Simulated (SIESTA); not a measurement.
Set up this calculation in SIESTA 5.4.2, as the native input.

```
Task                : single point
Functional          : PBE
Potentials or basis : PseudoDojo 0.4 standard (PBE files)
Basis               : DZP (energy shift 0.003 Ry; two zetas on semicore shells)
Grid cutoff         : 800 Ry
Energy shift        : 0.003 Ry
k mesh              : 9 × 9 × 9
Occupations         : fermi-dirac, width 0.05 eV
Spin                : no spin polarisation
```

AlIr:

```
Ir Al
1.0
     2.99455    0.00000    0.00000
     0.00000    2.99455    0.00000
     0.00000    0.00000    2.99455
Ir Al
1 1
Cartesian
  1.5367 1.5079 1.4555
  0.0409 -0.0012 0.0014
```

The cell comes from a database or a generator and needn't be the stable form of this composition.

The cell isn't the ideal one: atoms moved at random, drawn with an rms of 0.05 Å.

These files were run (other wordings do the same):

AlIr.fdf

```
SystemName                      AlIr
SystemLabel                     AlIr
NumberOfSpecies                 2
NumberOfAtoms                   2
%block ChemicalSpeciesLabel
  1  77 Ir
  2  13 Al
%endblock ChemicalSpeciesLabel

LatticeConstant                 1.0 Ang
%block LatticeVectors
     2.9945548500     0.0000000000     0.0000000000
     0.0000000000     2.9945548500     0.0000000000
     0.0000000000     0.0000000000     2.9945548500
%endblock LatticeVectors
AtomicCoordinatesFormat         Fractional
%block AtomicCoordinatesAndAtomicSpecies
     0.5131490000     0.5035390000     0.4860590000  1  Ir
     0.0136630000    -0.0003960000     0.0004510000  2  Al
%endblock AtomicCoordinatesAndAtomicSpecies

%block kgrid.MonkhorstPack
    9   0   0  0.0
    0   9   0  0.0
    0   0   9  0.0
%endblock kgrid.MonkhorstPack
XC.Functional                   GGA
XC.Authors                      PBE
PAO.BasisSize                   DZP
PAO.EnergyShift                 0.003 Ry
Mesh.Cutoff                     800 Ry
OccupationFunction              FD
ElectronicTemperature           0.05 eV
MaxSCFIterations                120
SCF.MustConverge                false
SCF.Mixer.Method                Pulay
SCF.Mixer.Weight                0.25
SCF.Mixer.History               8
SCF.DM.Tolerance                5.0e-05
SCF.H.Tolerance                 1.0e-03 eV
WriteForces                     true
Charge.Mulliken                 end
%block PAO.Basis
  Ir 5
  n=5 0 2
    2.793 0.000
  n=6 0 2
    6.789 0.000
  n=5 1 2
    3.326 0.000
  n=6 1 1
    6.789
  n=5 2 2
    5.613 0.000
%endblock PAO.Basis
```

Potentials or basis: PseudoDojo 0.4 standard (PBE files), DZP (energy shift 0.003 Ry; two zetas on semicore shells).

Run with:

```bash
$ siesta AlIr.fdf > AlIr.out 2>&1
```

It gave:

- Pressure: 5.4 GPa
- Largest force: 0.366 eV/Å
- Band gap on the k mesh: none (metal or under the smearing width)

Caveat: short orbitals over semicore shells can move pressures by several GPa; the valence orbitals were made in a potential fitted to the semicore shell under them, which widens gaps by tenths of an eV or more; the basis of atomic orbitals isn't converged, which shifts pressures, moduli and gaps.

Run time: 70 s on 1 thread of AMD EPYC 9R45 96-Core Processor (Zen 5), on a shared host, peak memory 0.42 GiB.
